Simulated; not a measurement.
Input and command of a calculation (plane waves; scalar-relativistic PAW potentials unless the input names others):

```yaml
crystal:
  lattice:
    - [0.0, 0.0, -4.4869544594]
    - [5.5475107072, 0.0, 0.0]
    - [-2.7737553536, -4.8042852002, 0.0]
  atoms:
    - { symbol: Re, position: [0.75, 0.8333333333, 0.1666666667] }
    - { symbol: Re, position: [0.75, 0.3333333333, 0.1666666667] }
    - { symbol: Re, position: [0.75, 0.8333333333, 0.6666666667] }
    - { symbol: Re, position: [0.75, 0.3333333333, 0.6666666667] }
    - { symbol: Re, position: [0.25, 0.1666666667, 0.3333333333] }
    - { symbol: Re, position: [0.25, 0.6666666667, 0.3333333333] }
    - { symbol: Re, position: [0.25, 0.1666666667, 0.8333333333] }
    - { symbol: Re, position: [0.25, 0.6666666667, 0.8333333333] }
basis:
  ecutwfc: "30 meV"
kpoints:
  mp_grid: { grid: [8, 6, 6] }
hamiltonian:
  xc: pbe
scf:
  occupations: { method: gaussian, width: 0.1 }
  max_iter: 60
output:
  forces: true
  eigenvalues: true
  stress: true
```

```bash
dft run input.yaml --threads 1 --pin off --max-ram 2560MiB --backend cpu --events-out ev --progress --plain --runs-dir out
```

What will the program do with this input?

The program refuses it, because of a cutoff in the wrong unit (basis.ecutwfc: 420 → "30 meV"). With the sound run's settings it is accepted.

Abridged log:
```
Error: inconsistent input (basis.ecutwfc, kpoints): the smallest per-k basis holds n_pw = 0 plane waves (k-point 1, counted from 0 among those solved) but the deck needs at least 61 band(s) per channel, and no run solves more bands than the smallest per-k basis has plane waves; raise basis.ecutwfc until the smallest per-k basis, which caps the automatic band count, holds at least 61 plane waves
```